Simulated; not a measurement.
# Two states of GdTiSi

```
CELL_PARAMETERS angstrom
4.04969 0.00000 0.00000
0.00000 4.04969 0.00000
0.00000 0.00000 7.64697
ATOMIC_POSITIONS crystal
Ti 0.75000 0.25000 0.00000
Ti 0.25000 0.75000 0.00000
Gd 0.25000 0.25000 0.65100
Gd 0.75000 0.75000 0.34900
Si 0.25000 0.25000 0.24400
Si 0.75000 0.75000 0.75600
```

Single point with LDA. Cutoff 420 eV, PAW datasets, 5×5×3 (shifted by 0.5, 0.5, 0 steps) k mesh, fermi-dirac filling (width 0.0381 eV).

State A: Gd3 up, Gd4 down (collinear spin). State B: Gd3 up, Gd4 up (collinear spin).

Task: Which state is lower, and how do they differ?

Result: State B is lower by 14.2 meV an atom at zero smearing; in free energy at this smearing B lies -13.4 meV an atom from A.

| state | free energy (meV/atom) | largest moment in a small sphere (μB) | net moment (μB/cell) | gap on mesh (eV) | pressure (GPa) | largest force (eV/Å) |
| --- | --- | --- | --- | --- | --- | --- |
| A | 13.4 | 6.98 | 0.00 | metal | -6.5 | 0.68 |
| B | 0.0 | 7.05 | 13.96 | metal | -6.6 | 0.68 |

Origin: a database entry at a rescaled volume. Caveats: the k mesh is coarse if the cell is a metal; f shells without a U or exact exchange are poorly placed.

Of two timed runs behind this (inputs of 6 atoms), the shorter needed 81 s of wall time and the longer 2.3 min, on one thread (processor not recorded). The program was a development build.
